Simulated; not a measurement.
**Hf2N2O: a relaxation**

Aim: relax the cell and atoms of Hf2N2O.

Computed with an electronic-structure code (DFT PBEsol, scalar-relativistic, plane waves, PAW, unless a step's input says otherwise).

## (1) The starting structure

It takes space group P2_1/m (No. 11, monoclinic). The conventional cell has a = 4.273 Å, b = 3.437 Å, c = 8.679 Å, α = 90.00°, β = 100.15°, γ = 90.00°. Around Hf (site symmetry m) lie 6 N at 2.11 to 2.44 Å. Hf (site symmetry m) has 3 O at 2.01 to 2.21 Å and 2 N at 2.17 to 2.32 Å as nearest neighbours. N (site symmetry m) is surrounded by 4 Hf at 2.11 to 2.32 Å. Around N (site symmetry m) lie 4 Hf at 2.13 to 2.44 Å. Around O (site symmetry m) lie 3 Hf at 2.01 to 2.21 Å.

As a file:

```
Hf N O
1.0
     4.27312    0.00000    0.00000
     0.00000    3.43708    0.00000
    -1.52890    0.00000    8.54328
Hf N O
4 4 2
Direct
  0.21181 0.75000 0.89380
  0.37471 0.75000 0.32929
  0.62529 0.25000 0.67071
  0.78819 0.25000 0.10620
  0.17164 0.25000 0.75110
  0.28397 0.25000 0.09719
  0.71603 0.75000 0.90281
  0.82836 0.75000 0.24890
  0.68774 0.75000 0.56092
  0.31226 0.25000 0.43908
```

The structure comes from the Materials Project (structure only).

(A quick probe on a coarse mesh, which set the mesh and smearing, is not shown.)

## (3) The relaxation

input.yaml

```yaml
crystal:
  lattice:
    - [4.273118, 0.0, 0.0]
    - [0.0, 3.437084, 0.0]
    - [-1.528903, 0.0, 8.543279]
  atoms:
    - { symbol: Hf, position: [0.211813, 0.75, 0.893803] }
    - { symbol: Hf, position: [0.374712, 0.75, 0.32929] }
    - { symbol: Hf, position: [0.625288, 0.25, 0.67071] }
    - { symbol: Hf, position: [0.788187, 0.25, 0.106197] }
    - { symbol: "N", position: [0.171644, 0.25, 0.7511] }
    - { symbol: "N", position: [0.283972, 0.25, 0.097189] }
    - { symbol: "N", position: [0.716028, 0.75, 0.902811] }
    - { symbol: "N", position: [0.828356, 0.75, 0.2489] }
    - { symbol: O, position: [0.68774, 0.75, 0.560924] }
    - { symbol: O, position: [0.31226, 0.25, 0.439076] }
basis:
  ecutwfc: 420
kpoints:
  mp_grid: { grid: [6, 8, 4] }
hamiltonian:
  xc: pbesol
scf:
  occupations: { method: gaussian, width: 0.02 }
output:
  forces: true
  stress: true
  eigenvalues: true
  write_density: true
  write_potential: true
  elf: true
  volumetric_format: npy
relax:
  adjacent_minimum: "off"
  f_tol: 0.005
  max_steps: 80
  cell: { stress_tol: 0.05 }
```

Command:

```console
$ dft run input.yaml --threads 2 --pin off --max-ram 5120MiB --backend cpu --events-out ev --progress --plain --runs-dir out
```

What does the calculation give? Wanted: relaxed cell; volume; formation energy; gap on the mesh.

As calculated:

| quantity | value |
| --- | --- |
| relaxed cell | a = 4.258 Å, b = 3.402 Å, c = 8.577 Å, α = 90.00°, β = 100.67°, γ = 90.00° |
| space group (0.01 Å) | P2_1/m (No. 11) |
| volume | 12.21 Å³/atom |
| formation energy (elements from runs with the same settings, not shown) | -2.20 eV/atom |
| gap on the mesh | 1.07 eV |

In words: The cell shrank by 2.7 % in volume on relaxing. Spin-orbit coupling is left out, which matters for the bands of Hf.

These are semilocal Kohn-Sham gaps, which aren't the measured quantity. Such gaps usually fall short of the measured ones.

Wall times with 10 atoms in the input: PBEsol single point, 9.7 s; PBEsol cell relaxation, 5.4 min. They ran on 2 threads of Intel Xeon Platinum 8488C (Sapphire Rapids). This isn't a like-for-like benchmark. The hosts were shared, and the program was a development build.
